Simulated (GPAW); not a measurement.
Al:

```
Al
1.0
     0.00000    2.02481    2.02481
     2.02481    0.00000    2.02481
     2.02481    2.02481    0.00000
Al
1
Direct
  0.00000 0.00000 0.00000
```

- Program: GPAW 26.7.0
- Task: relaxation of cell and atoms
- Functional: BLYP
- Dispersion: D4
- Potentials or basis: PAW data sets generated in the run's folder for this functional
- Cutoff: 600 eV
- Basis: pw
- k mesh: 11 × 11 × 11
- Occupations: fermi-dirac, width 0.05 eV
- Spin: no spin polarisation

At the start: pressure -3.2 GPa; volume 16.60 Å³/atom.

How do energy, volume and symmetry change on relaxing?

Over 7 steps the energy falls by 7.9 meV/atom and the volume is 15.81 Å³/atom (-4.8 %); space group Fm-3m (No. 225, to 0.05 Å).

The path:
| step | energy change (eV) | largest force (eV/Å) | pressure (GPa) | volume (Å³) |
| --- | --- | --- | --- | --- |
| 1 | 0.0000 | 0.0000 | -3.23 | 16.60 |
| 2 | -0.0030 | 0.0000 | -2.60 | 16.44 |
| 3 | -0.0067 | 0.0000 | -1.38 | 16.14 |
| 4 | -0.0079 | 0.0000 | 0.28 | 15.79 |
| 5 | -0.0079 | 0.0000 | 0.27 | 15.79 |
| 6 | -0.0079 | 0.0000 | 0.24 | 15.80 |
| 7 | -0.0079 | 0.0000 | 0.19 | 15.81 |

Final structure:
```
CELL_PARAMETERS angstrom
0.00000 1.99193 1.99193
1.99193 0.00000 1.99193
1.99193 1.99193 0.00000
ATOMIC_POSITIONS crystal
Al 0.00000 0.00000 0.00000
```

The cell as given is a measured one (16.60 Å³/atom); BLYP+D4 puts the equilibrium volume -4.8 % from it, thermal expansion not counted.

Caveat: the real-space grid changes only in steps as the cell moves; pairwise dispersion overbinds metals, which lowers pressure and volume.

Cost: the BLYP+D4 cell relaxation behind this took 35 s of wall time on one thread of Arm Neoverse V1. The host was shared with other jobs.
